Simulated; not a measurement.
**Si: convergence with LAPW's basis error target**

The task here is to estimate one member of a computed series from the others.

Method: DFT, r2SCAN, all-electron LAPW, scalar-relativistic.

1 further run of the same task is left out (it didn't finish).

### The starting structure

Symmetry: I4_1/amd, No. 141, tetragonal system. The conventional cell has a = 4.743 Å, b = 4.743 Å, c = 2.659 Å, α = 90.00°, β = 90.00°, γ = 90.00°. Around Si (site symmetry -4m2) lie 6 Si at 2.46 to 2.66 Å.

Coordinates:

```
Si
1.0
    -2.37137    2.37137    1.32927
     2.37137   -2.37137    1.32927
     2.37137    2.37137   -1.32927
Si
2
Cartesian
  2.3714 0.0000 0.6646
  0.0000 0.0000 1.3293
```

Structure from a Materials Project entry, not relaxed further.

Atoms are numbered in the order of the input: Si1, Si2.

Set-up of the first run:

input.yaml

```yaml
crystal:
  lattice:
    - [-2.3713723045, 2.3713723045, 1.3292653899]
    - [2.3713723045, -2.3713723045, 1.3292653899]
    - [2.3713723045, 2.3713723045, -1.3292653899]
  atoms:
    - { symbol: Si, position: [0.25, 0.75, 0.5] }
    - { symbol: Si, position: [0.5, 0.5, 0.0] }
kpoints:
  mp_grid: { grid: [16, 16, 16] }
scf:
  occupations: { method: fermi_dirac, width: 0.08 }
hamiltonian:
  xc: r2scan
  pseudopotentials: { kind: all_electron, lapw: { basis_error: 0.03 } }
output:
  forces: true
  stress: true
  eigenvalues: true
```

Started as:

```
dft run input.yaml --threads 1 --pin off --max-ram 2048MiB --backend cpu --events-out ev --progress --plain --runs-dir out
```

Among the steps run: With basis error target 0.03 eV/atom; With basis error target 0.01 eV/atom; With basis error target 0.003 eV/atom; With basis error target 0.0001 eV/atom.

One table of the session follows, with a row left open; its other results are not shown here.

```
basis error target (eV/atom)  pressure (GPa)
                        0.03            2.76
                        0.01               ?
                       0.003            2.57
                      0.0001            2.55
```

**Question.** Estimate the row for basis error target (eV/atom) = 0.01.

Worked estimate for «pressure (GPa)». A straight line through the neighbours (0.03, 2.76) and (0.003, 2.57) gives 2.76 + (2.57 − 2.76) × (0.01 − 0.03) / (0.003 − 0.03) = 2.62; a parabola fitted to 3 rows on both sides gives 2.62.

The run gave: pressure (GPa): 2.63. In «pressure (GPa)» the line misses by -0.01 and the parabola by -0.01.

Energies are those extrapolated to zero smearing.

Limits of these values: Warnings in the runs' records: basis target unmet.

Run times: 4 timed runs behind this (inputs of 2 atoms) took 10 to 36 s of wall time each, on one thread of AMD EPYC 7R43 (Zen 3). The hosts were shared, so the times are rough. The program was a development build.
